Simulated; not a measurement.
This script for the DFT code, driven from Python starts 4 runs on Sc3InB, space group Pm-3m. What input does the engine get in each?

`xc_sc3inb.py`:
```python
'''One structure of Sc3InB under several functionals.'''

import csv
import warnings

import dft as az

warnings.simplefilter('ignore', az.DeckWarning)

sc3inb = (
    az.Lattice.of((4.56, 0.0, 0.0), (0.0, 4.56, 0.0), (0.0, 0.0, 4.56))
    .atom('Sc', (0.0, 0.5, 0.5))
    .atom('Sc', (0.5, 0.0, 0.5))
    .atom('Sc', (0.5, 0.5, 0.0))
    .atom('In', (0.0, 0.0, 0.0))
    .atom('B', (0.5, 0.5, 0.5))
)

model = (
    sc3inb.calculation()
    .scf(extra_bands=12)
    .eigensolver('davidson', mixed_precision=False)
    .basis(260)
    .occupations(az.OccupationsMethod.METHFESSEL_PAXTON, width=0.15)
    .kpoints(6, center='gamma')
    .stress()
)

rows = []
for value in ['r2scan', 'rpbe', 'lda', 'blyp']:
    data = model.functional(value).run(threads=1, backend='cpu').report
    rows.append((value, data['free_energy_ev'] / len(data['lattice']['sites']), data['n_iterations'], sum(data['stress_gpa'][i][i] for i in range(3)) / 3, data['n_kpoints']))

with open('xc.csv', 'w', newline='') as handle:
    writer = csv.writer(handle)
    writer.writerow(['functional', 'F/atom (eV)', 'iterations', 'P (GPa)', 'k-points'])
    writer.writerows([round(v, 5) if isinstance(v, float) else v for v in row] for row in rows)
print(open('xc.csv').read())
```

Run 1:
```yaml
crystal:
  lattice:
    - [4.56, 0.0, 0.0]
    - [0.0, 4.56, 0.0]
    - [0.0, 0.0, 4.56]
  atoms:
    - { symbol: Sc, position: [0.0, 0.5, 0.5] }
    - { symbol: Sc, position: [0.5, 0.0, 0.5] }
    - { symbol: Sc, position: [0.5, 0.5, 0.0] }
    - { symbol: In, position: [0.0, 0.0, 0.0] }
    - { symbol: B, position: [0.5, 0.5, 0.5] }
basis:
  ecutwfc: 260.0
kpoints:
  mp_grid:
    grid: [6, 6, 6]
    shift: [0.0, 0.0, 0.0]
hamiltonian:
  xc: r2scan
scf:
  n_extra_bands: 12
  occupations:
    method: methfessel_paxton
    width: 0.15
  eigensolver:
    kind: davidson
    mixed_precision: false
output:
  stress: true
```

Run 2, against run 1:
```diff
-  xc: r2scan
+  xc: rpbe
```

Run 3, against run 1:
```diff
-  xc: r2scan
+  xc: lda
```

Run 4, against run 1:
```diff
-  xc: r2scan
+  xc: blyp
```

```console
$ python xc_sc3inb.py
functional,F/atom (eV),iterations,P (GPa),k-points
r2scan,-2438.21164,8,7.51236,20
rpbe,-2436.82122,7,10.25839,20
lda,-2374.91088,7,1.27375,20
blyp,-2439.15772,7,9.66231,20
```

Caveats:
- The cutoff lies under the one recommended for these potentials.
- The run is spin-unpolarised.
- Under the recommended cutoff a pressure can be off by several GPa, even in sign.
- BLYP can be off by several per cent in the lattices of metals, and by several GPa in the pressure at a fixed cell.
- The mesh is modest for a metal, so energies can be off by several to tens of meV an atom and pressures by half a GPa or more; differences at equal mesh fare better.
- Pressure is positive in compression.
- The structure is a deposited one; some such entries were measured under pressure or heat, so a shift against it needn't be the functional's error alone.
- Total energies of different functionals can't be compared; pressures, moments and gaps at this one structure can.
- The script silences the warnings on its input, which a real study should read.
- Hardware and time: 6.7 s on 1 thread of Intel(R) Xeon(R) 6975P-C (Granite Rapids), with other jobs on the host, peak memory 0.48 GiB.

(Lines on the test bed's own set-up are left out of the output.)
